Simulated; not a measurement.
Runs of the program on YVO4. The structure is tetragonal, space group I4_1/amd (No. 141). Conventional cell: a = 7.100 Å, b = 7.100 Å, c = 6.270 Å, α = 90.00°, β = 90.00°, γ = 90.00°. Y (site symmetry -4m2) is surrounded by 8 O at 2.29 to 2.58 Å. V (site symmetry -4m2) is surrounded by 4 O at 1.64 Å. Around O (site symmetry m) lie 1 V at 1.64 Å.

```csv
task,level,cell,cutoff (eV),basis error allowed,gap on the mesh (eV),pressure (GPa),moment (μB),largest force (eV/Å)
band structure,LDA,as given,544,0.002 eV/atom,3.08,3.8,0.00,3.17
band structure,PBEsol,as given,543,0.002 eV/atom,3.15,8.2,0.00,3.37
band structure,r2SCAN,as given,544,0.002 eV/atom,3.62,(b),0.00,(c)
single point,PBE,as given,588,0.001 eV/atom,(a),13.3,0.00,3.59
single point,PBE,"atoms moved at random, drawn with an rms of 0.05 Å",630,0.001 eV/atom,3.27,14.9,0.00,6.19
```

Alike in all rows: potentials or basis all-electron LAPW, scalar-relativistic; spin collinear, ferromagnetic start; k mesh 6 × 6 × 6; smearing fermi-dirac 0.05 eV.

Task: Fill in the values left out.

Result: (a) 3.21; (b) 9.7; (c) 3.33.

Caveats: the starting moments weren't kept; forces of over 1 eV/Å show positions far from the minimum, so gaps and moduli don't describe the material at rest (some runs).

A k mesh can miss the band edges, and the runs leave out spin-orbit coupling on Y.

Wall-clock times with 12 atoms in the input: LDA band structure, 2.9 min; PBEsol band structure, 3 min; r2SCAN band structure, 3.7 min; PBE single point (2 runs), 84 s to 11 min each. They ran on 8 threads of Intel Xeon 6975P-C (Granite Rapids) or Intel Xeon Platinum 8375C (Ice Lake). Each time covers all that its run computed. The hosts were shared with other jobs. The program was a development build.
